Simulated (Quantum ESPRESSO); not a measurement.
The system is TiPd.

```
Pd Ti
1.0
     2.81471    0.00000    0.00000
     0.00000    2.81471    0.00000
     0.00000    0.00000    3.86576
Pd Ti
1 1
Cartesian
  1.4074 1.4074 1.9329
  0.0000 0.0000 0.0000
```

The cell comes from a database or a generator and needn't be the stable form of this composition.

- Program: Quantum ESPRESSO 7.5
- Task: phonons
- Functional: PBEsol
- Potentials or basis: GBRV 1.5 PBEsol
- Cutoff: 612 eV
- Density cutoff: 4898 eV
- k mesh: 9 × 9 × 7
- Occupations: cold, width 0.2 eV
- Spin: no spin polarisation
- Mixing beta: 0.5
- Most SCF iterations: 120
- SCF threshold: 4e-10 Ry

The cell and the atoms were relaxed first, to 14.95 Å³/atom (a = 2.795 Å, b = 2.795 Å, c = 3.827 Å, α = 90.00°, β = 90.00°, γ = 90.00°), and the response was taken there.

```yaml
crystal:
  lattice:
    - [2.79498, 0.00000, 0.00000]
    - [0.00000, 2.79498, 0.00000]
    - [0.00000, 0.00000, 3.82698]
  atoms:
    - { symbol: Pd, position: [0.50000, 0.50000, 0.50000] }
    - { symbol: Ti, position: [0.00000, 0.00000, 0.00000] }
```

Question: Where do the zone-centre optical modes lie?

Answer: Eu at 169 cm⁻¹ (IR); A2u at 234 cm⁻¹ (IR).

Optical modes at Γ, degenerate ones joined:
| cm⁻¹ | components | symmetry | active in |
| --- | --- | --- | --- |
| 169 | 2 | Eu | IR |
| 234 | 1 | A2u | IR |

Caveat: the mesh is thin for the phonons of a metal.

Timing: the PBEsol phonon run behind this needed 7.1 min of wall time on one thread of Arm Neoverse V2. The host was shared with other jobs.
